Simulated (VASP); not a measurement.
Input of a VASP 6.6.1 run:

INCAR

```
SYSTEM = AgBr
PREC = Accurate
ENCUT = 520
EDIFF = 1E-7
ISMEAR = 0
SIGMA = 0.15
LREAL = .FALSE.
LASPH = .TRUE.
NELM = 100
ALGO = Normal
ISIF = 2
LWAVE = .FALSE.
LCHARG = .FALSE.
GGA = PE
IVDW = 12
NBANDS = 16
```

KPOINTS

```
regular mesh
0
G
  14 14 14
  0 0 0
```

File POSCAR:

```
AgBr
1.0
    3.6040670000      0.0000000000      0.0000000000
    0.0000000000      3.6040670000      0.0000000000
    0.0000000000      0.0000000000      3.6040670000
Ag Br
1 1
Direct
    0.0000000000      0.0000000000      0.0000000000
    0.5000000000      0.5000000000      0.5000000000
```

Potentials or basis: VASP PAW PBE potentials, release 64 (Ag, Br).

Run with:

```sh
$ cat potpaw_PBE.64/Ag/POTCAR potpaw_PBE.64/Br/POTCAR > POTCAR
$ mpirun -np 1 vasp_std > vasp.out
```

Q: Estimate the dispersion energy per atom.

A: -0.368 eV.

Q: Estimate the band gap on the k mesh.

A: None (metal or under the smearing width).

Q: Predict the pressure.

A: -2.8 GPa.

Caveat: pairwise dispersion overbinds metals, which lowers pressure and volume.

The PBE+D3(BJ) single point behind this (2 atoms in its input) needed 83 s (wall time) on one MPI rank of AMD EPYC 7R13 (Zen 3). The host was shared with other jobs.
